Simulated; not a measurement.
What is wrong with this input? (TiSi)

The input below was meant for crystalline TiSi, with PBE, plane waves and PAW.

```yaml
crystal:
  lattice:
    - [1.816178, -2.117624, 0.0]
    - [1.816178, 2.117624, 0.0]
    - [0.0, 0.0, 3.803934]
  atoms:
    - { symbol: Ti, position: [0.5, 0.5, 0.0], spin: 2.0 }
    - { symbol: Si, position: [0.0, 0.0, 0.5] }
basis:
  ecutwfc: 420
kpoints:
  mp_grid: { grid: [16, 16, 12] }
hamiltonian:
  xc: pbe
scf:
  occupations: { method: gaussian, width: 0.1 }
output:
  forces: true
  stress: true
  eigenvalues: true
  populations: true
magnetization:
  spin_polarized: false
```

The program printed:

```text
Error: inconsistent input (magnetization.spin_polarized): false but per-atom `spin:`, `per_species`, `initial_magnetization`, `magnetic_field`, or `spin_locking` is set
```

Question: Which fault does the input hold?
A. A functional's name that the program doesn't know
B. A Hubbard U on a species that isn't in the cell
C. One k-point for a metal
D. Starting moments without spin polarisation
E. A cutoff far under the potentials' need

Answer: D. Moments need two spin channels. The cure is the moments removed, as this run is meant to be without spin (a magnetic crystal would need spin polarisation switched on instead).

Mended input, as a difference:

```diff
 crystal:
   atoms:
-    - { symbol: Ti, position: [0.5, 0.5, 0.0], spin: 2.0 }
+    - { symbol: Ti, position: [0.5, 0.5, 0.0] }
-magnetization:
-  spin_polarized: false
```

The mended run converges, with no gap, a pressure of 0.03 GPa.